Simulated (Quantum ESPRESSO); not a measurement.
Crystal: Te2Au.

```xyz
3
Lattice="3.5974 -2.2073 0.0000 3.5974 2.2073 0.0000 -0.0034 0.0000 5.0703" Properties=species:S:1:pos:R:3 pbc="T T T"
Au    0.0000    0.0000    0.0000
Te    2.2326    0.0000    3.6084
Te    4.9587    0.0000    1.4619
```

Base run:

| Item | Value |
| --- | --- |
| Program | Quantum ESPRESSO 7.5 |
| Functional | LDA |
| Potentials or basis | GBRV 1.5 LDA |
| Cutoff | 612 eV |
| Density cutoff | 4898 eV |
| k mesh | 7 × 7 × 5 |
| Occupations | fermi-dirac, width 0.05 eV |
| Spin | no spin polarisation |

Its results: band gap on the k mesh none (metal or under the smearing width); pressure -3.7 GPa; largest force 0.168 eV/Å.

**Question.** The run is repeated on the same cell with these changes: functional from LDA to PBEsol; potentials or basis from GBRV 1.5 LDA to GBRV 1.5 PBEsol. What comes out?

**Answer.** Band gap on the k mesh none (metal or under the smearing width); pressure -2.1 GPa; largest force 0.254 eV/Å.

Caveats: spin-orbit coupling is left out, which moves the levels of the heavy elements (some runs).

Wall time of the runs with 3 atoms in the input: PBEsol single point, 84 s; LDA band structure, 2.5 min. They ran on 2 MPI ranks of Arm Neoverse N1. This isn't a like-for-like benchmark. The hosts were shared with other jobs.
